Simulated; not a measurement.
Runs of the program on W. It takes space group Pbcm (No. 57, orthorhombic). The conventional cell has a = 2.810 Å, b = 4.864 Å, c = 4.924 Å, α = 90.00°, β = 90.00°, γ = 90.00°. Around W (site symmetry m) lie 12 W at 2.70 to 3.06 Å. This isn't the form of W at room conditions, which is bcc.

```tsv
task	level	potentials or basis	cutoff (eV)	basis error allowed	pressure (GPa)	V0 of scaled cells (Å³/atom)	B0 (GPa)	largest force (eV/Å)
equation of state	PBEsol	all-electron LAPW, scalar-relativistic	-	0.001 eV/atom	-	16.18	297	-
equation of state	r2SCAN	all-electron LAPW, scalar-relativistic	-	0.002 eV/atom	-	(a)	293	-
equation of state	LDA	all-electron LAPW, scalar-relativistic	-	0.002 eV/atom	-	(b)	308	-
band structure	PBEsol	all-electron LAPW, scalar-relativistic	276	0.002 eV/atom	-10.6	-	-	0.07
band structure	PBEsol	all-electron PAW datasets made for the crystal	320	-	-10.6	-	-	0.07
band structure	LDA	all-electron LAPW, scalar-relativistic	276	0.002 eV/atom	-15.7	-	-	0.12
single point	PBEsol	all-electron LAPW, scalar-relativistic	299	0.001 eV/atom	-10.6	-	-	0.07
band structure	r2SCAN	all-electron LAPW, scalar-relativistic	276	0.002 eV/atom	-6.9	-	-	0.15
```

Alike in all rows: no spin polarisation; cell as given; k mesh 9 × 6 × 6; smearing fermi-dirac 0.05 eV.

Problem. Estimate the missing entries.

Solution. (a) 16.41; (b) 15.88.

Caveats: the cell was scaled at fixed shape and fractional positions, which overstates the stiffness of a crystal with free parameters, most of all of layers and chains (some runs).

Not every run made on this cell is shown here.

Wall times with 4 atoms in the input: PBEsol band structure (2 runs), 40 s to 2.2 min each; LDA band structure, 1.7 min; r2SCAN band structure, 1.8 min; PBEsol single point, 2.2 min; LDA equation of state, 9 min; r2SCAN equation of state, 9.9 min; PBEsol equation of state, 14 min. They ran on 2 threads of Arm Neoverse V1 or Arm Neoverse V2. Each time covers all that its run computed. The hosts were shared, and the program was a development build.
